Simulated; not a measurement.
## Ta: the effect of functional

The system is Ta.

```
CELL_PARAMETERS angstrom
2.91958 0.00000 0.00000
-1.45979 2.52843 0.00000
0.00000 0.00000 5.20049
ATOMIC_POSITIONS crystal
Ta 0.33333 0.66667 0.25000
Ta 0.66667 0.33333 0.75000
```

This isn't the form of Ta at room conditions, which is bcc.

The cell isn't the ideal one: volume scaled by 1.02.

Alike in all runs:

```yaml
Program: an electronic-structure code
Task: single point
Potentials_or_basis: all-electron LAPW, scalar-relativistic
Cutoff: 248 eV (chosen from the basis error)
Basis_error_allowed: 0.001 eV/atom
k_mesh: 11 × 11 × 5
Occupations: fermi-dirac, width 0.05 eV
Spin: no spin polarisation
```

```tsv
functional	pressure (GPa)
LDA	-15.1
PBEsol	?
r2SCAN	-7.1
```

Q: What does the run with functional PBEsol give?

A: Pressure -10.6 GPa.

Time and hardware: 3 timed runs behind this (inputs of 2 atoms) took 34 to 42 s of wall time each, on one thread of Arm Neoverse N1. The hosts were shared with other jobs. The program was a development build.
